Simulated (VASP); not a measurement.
**ScB2 under changes of volume**

One of the cells (10.284 Å³/atom); the others are scaled copies at fixed shape and fractional positions:

```
CELL_PARAMETERS angstrom
3.17086 0.00000 0.00000
-1.58543 2.74605 0.00000
0.00000 0.00000 3.54331
ATOMIC_POSITIONS crystal
Sc 0.00000 0.00000 0.00000
B 0.66667 0.33333 0.50000
B 0.33333 0.66667 0.50000
```

| Quantity | Value |
| --- | --- |
| Program | VASP 6.6.1 |
| Functional | PBE |
| Potentials or basis | VASP PAW PBE potentials, release 64 (Sc_sv, B) |
| Cutoff | 520 eV |
| k mesh | 10 × 10 × 8 |
| Occupations | fermi-dirac, width 0.05 eV |
| Spin | no spin polarisation |

| volume (Å³/atom) | energy over the lowest point (meV/atom) | pressure (GPa) |
| --- | --- | --- |
| 9.478 | 20.72 | 12.9 |
| 9.679 | ? | ? |
| 9.881 | 0.00 | 3.6 |
| 10.284 | 0.60 | -4.0 |
| 10.486 | 7.70 | -7.4 |
| 10.688 | 18.78 | -10.4 |

Question: What does the run at 9.679 Å³/atom give?

Answer: Energy over the lowest point 7.43 meV/atom; pressure 8.1 GPa.

Worked out: A Birch-Murnaghan fit of order 3 (a polynomial in V^(-2/3)) to the other rows has its minimum at 10.07 Å³/atom with B0 = V·E''(V) = 193 GPa and B' = 3.9 at fixed shape and positions, which overstates the stiffness. It gives 7.45 meV/atom at 9.679 Å³/atom, against the run's 7.43, and -dE/dV = 8.2 GPa, against 8.1.

Energies are extrapolated to zero smearing.

Run times: 6 timed runs behind this (PBE equation of state; inputs of 3 atoms) took 18 to 24 s of wall time each (median 19 s), on one MPI rank of Intel Xeon Platinum 8488C (Sapphire Rapids). Launch command: `mpirun -np 1 vasp_std > vasp.out`. The hosts were shared with other jobs, which can slow a run.
